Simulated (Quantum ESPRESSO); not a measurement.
Crystal: TiAu.

```
Au Ti
1.0
     4.61507    0.00000    0.00000
     0.00000    2.95519    0.00000
     0.00000    0.00000    4.94751
Au Ti
2 2
Direct
  0.75000 0.50000 0.67589
  0.25000 0.50000 0.32411
  0.75000 0.00000 0.17981
  0.25000 0.00000 0.82019
```

The cell is a database's computed one.

```yaml
Program: Quantum ESPRESSO 7.5
Task: single point
Functional: PBEsol
Potentials_or_basis: GBRV 1.5 PBEsol
Cutoff: 612 eV
Density_cutoff: 4898 eV
k_mesh: 6 × 9 × 6
Occupations: fermi-dirac, width 0.05 eV
Spin: no spin polarisation
```

On this cell: pressure -6.2 GPa; largest force 0.338 eV/Å; band gap on the k mesh none (metal or under the smearing width).

The same run follows on a disturbed copy (atoms moved at random, drawn with an rms of 0.05 Å):

```
Au Ti
1.0
     4.61507    0.00000    0.00000
     0.00000    2.95519    0.00000
     0.00000    0.00000    4.94751
Au Ti
2 2
Direct
  0.76244 0.50760 0.68148
  0.25175 0.50227 0.32603
  0.74362 0.98405 0.18596
  0.25413 0.98724 0.82856
```

Task: What changes?

Result: The energy (extrapolated to zero smearing) moves by +5.9 meV/atom; pressure -6.0 GPa; largest force 0.504 eV/Å; band gap on the k mesh none (metal or under the smearing width).

Forces in eV/Å, atoms in the order of the input:
```
Au  -0.259 -0.193  0.110
Au  -0.041 -0.150  0.036
Ti   0.199  0.180  0.321
Ti   0.101  0.163 -0.467
```

Stress tensor (GPa, compression positive):
```
-4.83  0.11 -0.21
 0.11 -8.05 -0.11
-0.21 -0.11 -5.04
```

Run times: of two timed runs behind this (PBEsol single point; inputs of 4 atoms), the shorter took 76 s of wall time and the longer 2.7 min, on 2 MPI ranks of Arm Neoverse V2. Launch command of the longer: `OMP_NUM_THREADS=1 mpirun -n 2 pw.x -nk 2 -in pw.in > pw.out`. The hosts were shared with other jobs.
